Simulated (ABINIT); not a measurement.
TiS2:

```
Ti S
1.0
     3.41200    0.00000    0.00000
    -1.70600    2.95488    0.00000
     0.00000    0.00000    5.69500
Ti S
1 2
Direct
  0.00000 0.00000 0.00000
  0.66667 0.33333 0.75000
  0.33333 0.66667 0.25000
```

Base run:

| Property | Result |
| --- | --- |
| Program | ABINIT 10.8.3 (patched build) |
| Functional | revPBE |
| Potentials or basis | JTH PAW PBE v2.0 |
| Cutoff | 544 eV |
| k mesh | 9 × 9 × 5 |
| Occupations | fermi-dirac, width 0.05 eV |
| Spin | no spin polarisation |

Its results: band gap on the k mesh none (metal or under the smearing width); pressure 2.4 GPa; largest force 0.083 eV/Å.

Question: The run is repeated on the same cell with these changes: functional from revPBE to PW91. What comes out?

Answer: Band gap on the k mesh none (metal or under the smearing width); pressure 0.3 GPa; largest force 0.133 eV/Å.

PW91 binds more tightly than revPBE, so the same cell stands under less pressure.

Caveats: the PAW data sets were made with another functional, which shifts forces and pressure a little.

Wall-clock times with 3 atoms in the input: revPBE band structure, 1.9 min; PW91 band structure, 2.6 min. They ran on one thread of Arm Neoverse V1. Launch command: `abinit run.abi > log 2>&1`. The times give a sense of scale, and aren't a controlled comparison. The hosts were shared with other jobs, which can slow a run.
